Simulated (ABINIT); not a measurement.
The system is ZrS.

```
Zr S
1.0
     0.00000    2.62500    2.62500
     2.62500    0.00000    2.62500
     2.62500    2.62500    0.00000
Zr S
1 1
Direct
  0.00000 0.00000 0.00000
  0.50000 0.50000 0.50000
```

Program: ABINIT 10.8.3 (patched build). Alike in all runs: cell as given; smearing fermi-dirac 0.05 eV.

Q: Order these runs on this cell by their pressure, lowest first.
A. level r2SCAN; potentials or basis JTH PAW PBE v2.0; spin off; k mesh 5 × 5 × 5; cutoff (eV) 653; fine-grid cutoff 1251.72 eV; mesh quality coarse
B. level LDA; potentials or basis JTH PAW LDA v2.0; spin off; k mesh 5 × 5 × 5; cutoff (eV) 544; fine-grid cutoff 1088.46 eV; mesh quality coarse
C. level revPBE; potentials or basis JTH PAW PBE v2.0; spin SOC, no magnetisation; k mesh 9 × 9 × 9; cutoff (eV) 544; fine-grid cutoff 1088.46 eV; mesh quality not flagged

A: B (-9.8 GPa), A (-2.6 GPa), C (-0.2 GPa).

Caveats: some runs use coarse meshes; the PAW data sets were made with another functional, which shifts forces and pressure a little (some runs).

Runs at the PBE level aren't shown here.

Wall times with 2 atoms in the input: LDA single point, 5.2 s; r2SCAN single point, 28 s; revPBE band structure with spin-orbit coupling, 3.5 min. They ran on one thread of Arm Neoverse V1. Launch command: `abinit run.abi > log 2>&1`. Each time covers all that its run computed. The hosts were shared, so the times are rough.
